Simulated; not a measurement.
## Kick test of a cell of SnIr

It was relaxed at this level from a cell as deposited in COD.

These are results of DFT PBE, scalar-relativistic, plane waves, PAW, not measurements. Cutoff 420 eV; k points 12×12×8 on the computed 4-atom cell (Γ-centred); Gaussian smearing, width 0.10 eV; no spin polarisation.

The cell below (4 atoms, space group P6_3/mmc (No. 194)) is relaxed within its symmetry.

```cif
data_structure
_symmetry_space_group_name_H-M 'P 1'
_symmetry_Int_Tables_number 1
_cell_length_a 4.0326
_cell_length_b 4.0326
_cell_length_c 5.6595
_cell_angle_alpha 90.000
_cell_angle_beta 90.000
_cell_angle_gamma 120.000
_cell_volume 79.71
loop_
_atom_site_label
_atom_site_type_symbol
_atom_site_fract_x
_atom_site_fract_y
_atom_site_fract_z
_atom_site_occupancy
Sn1 Sn 0.33333 0.66667 0.25000 1
Sn2 Sn 0.66667 0.33333 0.75000 1
Ir1 Ir 0.00000 0.00000 0.00000 1
Ir2 Ir 0.00000 0.00000 0.50000 1
```

For the test a repeat of it with 8 atoms (edges 4.03, 5.66, 6.98 Å) was strained at random (σ = 1.5 % a component), the atoms were moved at random (σ = 0.05 Å), and all was relaxed again on a coarse 6×4×4 mesh (in the run’s order of axes) with 0.20 eV smearing, with no symmetry imposed.

Spin–orbit coupling, which can matter for Ir, is left out.

Question: Is the structure stable against such a distortion?

Answer: It returns, within 1 meV/atom of the unmoved cell on that mesh and with the same symmetry when read at 0.1 Å (Cmcm at 0.01 Å, so small strains and shifts remain). So it is stable against the distortions that fit this cell and that this random move excites. Modes that don't fit the cell aren't tested.

Wall time of the runs, where recorded: PBE single point (8 atoms), 22 s; PBE cell relaxation (2 runs, 4 to 8 atoms), 49 s to 5.1 min each. They ran on one thread of Arm Neoverse V2. Launch command: `dft run input.yaml --threads 1 --pin off --max-ram 2560MiB --backend cpu --events-out ev --progress --plain --runs-dir out`. This isn't a like-for-like benchmark. The hosts were shared, and the program was a development build.
